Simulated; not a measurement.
**Band structure of SnP**

```
Sn P
1.0
    -1.92034    1.92034    3.03504
     1.92034   -1.92034    3.03504
     1.92034    1.92034   -3.03504
Sn P
1 1
Direct
  0.00061 0.00061 0.00000
  0.57139 0.57139 0.00000
```

Atom numbers follow the list: Sn1, P2.

Structure from Materials Project entry mp-7526 (possibly hypothetical), not relaxed further.

Level of theory: DFT, PBE, all-electron LAPW, Dirac equation with spin-orbit coupling.

Numerical set-up: a Γ-centred 12×12×12 k mesh, Fermi–Dirac smearing of 0.08 eV, basis error target 0.5 meV/atom, no spin polarisation.

Points in fractions of the reciprocal vectors of this cell: Γ (0, 0, 0), X (0, 0, 0.5), P (0.25, 0.25, 0.25), N (0, 0.5, 0), M (0.5, 0.5, -0.5), S (0.35, 0.65, -0.35), S0 (-0.35, 0.35, 0.35). The path joins them by straight lines in the order Γ–X–P–N–Γ–M–S–S0–Γ; legs that retrace an earlier one aren't tabulated. Energies are in eV from the Fermi level.

List the levels at S0 between -20 and 5 eV.

-10.37, -10.35, -7.82 (×2), -5.21, -5.11, -2.24, -2.23, -0.36, -0.29, 4.27 (×2), 4.61 (×2).

List the levels at Γ between -20 and 5 eV.

-13.07 (×2), -1.99 (×2), -1.62 (×2), -1.45 (×2), -1.05 (×2), 3.73 (×2), 4.61 (×2), 4.80 (×2).

List the levels at X between -20 and 5 eV.

-9.97 (×2), -5.94 (×2), -5.64 (×2), -4.00 (×2), -2.85 (×2), 1.86 (×2).

What is the band gap?

none: bands cross the Fermi level, a metal.

The run behind this (2 atoms in its input) took 5.8 min of wall time on one thread (processor not recorded). The program was a development build.
